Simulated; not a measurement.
**Sr$_{2}$ZrO$_{4}$ (I4/mmm) at 2 levels of theory**

One geometry, relaxed with PBE; plane waves with PAW potentials, scalar-relativistic. No spin polarisation. Gaps are the least over mesh and band path; pressure is positive in compression.

```cif
data_structure
_symmetry_space_group_name_H-M 'I4/mmm'
_symmetry_Int_Tables_number 139
_cell_length_a 4.1500
_cell_length_b 4.1500
_cell_length_c 12.8064
_cell_angle_alpha 90.000
_cell_angle_beta 90.000
_cell_angle_gamma 90.000
_cell_volume 220.55
loop_
_atom_site_label
_atom_site_type_symbol
_atom_site_symmetry_multiplicity
_atom_site_Wyckoff_symbol
_atom_site_fract_x
_atom_site_fract_y
_atom_site_fract_z
_atom_site_occupancy
Sr1 Sr 4 e 0.00000 0.00000 0.35260 1
Zr1 Zr 2 a 0.00000 0.00000 0.00000 1
O1 O 4 e 0.00000 0.00000 0.16540 1
O2 O 4 c 0.00000 0.50000 0.00000 1
```

```
level  cutoff (eV)  k mesh  gap (eV)  pressure (GPa)
  PBE          420   8×8×8      3.21             0.0
```

Q: What comes out on the same cell with r2SCAN?

A:
```
 level  cutoff (eV)  k mesh  gap (eV)  pressure (GPa)
r2SCAN          500   8×8×8      3.72            -2.4
```

It was relaxed from a Materials Project cell.

Wall time of the runs with 7 atoms in the input, where recorded: PBE cell relaxation, 2 min; PBE single point, 2.4 min; r2SCAN single point, 3.3 min. They ran on one thread of Arm Neoverse V1. Each time covers all that its run computed. The hosts were shared, and the program was a development build.
